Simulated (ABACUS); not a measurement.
MnAu:

```xyz
2
Lattice="3.2078 0.0000 0.0000 0.0000 3.2078 0.0000 0.0000 0.0000 3.2078" Properties=species:S:1:pos:R:3 pbc="T T T"
Au    0.0000    0.0000    0.0000
Mn    1.6039    1.6039    1.6039
```

The cell comes from a database or a generator and needn't be the stable form of this composition.

| Item | Value |
| --- | --- |
| Program | ABACUS 3.10.1 |
| Task | single point |
| Functional | PBE |
| Potentials or basis | PseudoDojo NC SR 0.4.1 PBE standard |
| Cutoff | 1361 eV |
| Density cutoff | 5442 eV |
| Basis | DZP LCAO (the cutoffs set its grid) |
| k mesh | 8 × 8 × 8 |
| Occupations | fermi-dirac, width 0.05 eV |
| Spin | collinear spin, ferromagnetic start |
| Starting moments | [0.0, 4.0] μB |

On this cell: pressure 1.9 GPa; largest force zero by symmetry; net moment 4.12 μB per cell; site moments Au -0.07; Mn +4.20 μB; band gap on the k mesh none (metal or under the smearing width).

The same run follows on a disturbed copy (atoms moved at random, drawn with an rms of 0.05 Å):

```xyz
2
Lattice="3.2078 0.0000 0.0000 0.0000 3.2078 0.0000 0.0000 0.0000 3.2078" Properties=species:S:1:pos:R:3 pbc="T T T"
Au   -0.0021   -0.0116   -0.0691
Mn    1.6053    1.6502    1.5995
```

Task: What changes?

Result: The energy (extrapolated to zero smearing) moves by +8.4 meV/atom; pressure 2.2 GPa; largest force 0.389 eV/Å; net moment 4.12 μB per cell; site moments Au -0.07; Mn +4.19 μB; band gap on the k mesh none (metal or under the smearing width).

Forces on the atoms (eV/Å):
```
Au   0.016  0.260  0.289
Mn  -0.016 -0.260 -0.289
```

Stress tensor (GPa, compression positive):
```
2.37 0.02 0.02
0.02 2.19 0.32
0.02 0.32 2.15
```

Caveats: the atomic orbitals were generated for these runs and aren't a published set; the basis of atomic orbitals isn't converged, which shifts pressures, moduli and gaps.

Cost: of two timed runs behind this (PBE single point; inputs of 2 atoms), the shorter needed 11 s of wall time and the longer 24 s, on 4 MPI ranks of AMD EPYC 9B14 (Zen 4). Launch command: `OMP_NUM_THREADS=1 mpirun -np 4 abacus > log`. The hosts were shared with other jobs.
